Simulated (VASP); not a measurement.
**CsGeBr3: phonons with LDA**

The system is CsGeBr3.

```xyz
5
Lattice="3.8024 2.1953 3.1042 -3.8024 2.1953 3.1042 0.0000 -4.3907 3.1042" Properties=species:S:1:pos:R:3 pbc="T T T"
Cs    0.0000    0.0000    0.0376
Ge    0.0000    0.0000    4.6910
Br   -1.9025   -1.0984    3.1359
Br    0.0000    2.1968    3.1359
Br    1.9025   -1.0984    3.1359
```

The cell comes from a database or a generator and needn't be the stable form of this composition.

```yaml
Program: VASP 6.6.1
Task: phonons
Functional: LDA
Potentials_or_basis: VASP PAW LDA potentials, release 64 (Cs_sv, Ge_d, Br)
Cutoff: 600 eV
k_mesh: 5 × 5 × 5
Occupations: gaussian, width 0.03 eV
Spin: no spin polarisation
By_perturbation_theory: no
Further_INCAR_settings: ALGO = Normal; EDIFF = 1e-08; IBRION = 6; POTIM = 0.015; NSW = 1
```

| Property | Result |
| --- | --- |
| Highest phonon frequency at Γ, LO-TO splitting left out | 90 cm⁻¹ |

Phonon frequencies in cm⁻¹ (negative: imaginary):
| q point | frequencies |
| --- | --- |
| (0.000, 0.000, 0.000) | -1 -1 -1 46 46 46 49 50 50 57 57 57 90 90 90 |

Wall time 18 min on 2 MPI ranks on Intel(R) Xeon(R) Platinum 8488C (Sapphire Rapids), with other jobs on the host, peak memory 0.63 GiB a rank.

The run has no spin-orbit coupling, so splittings on Cs are missing.
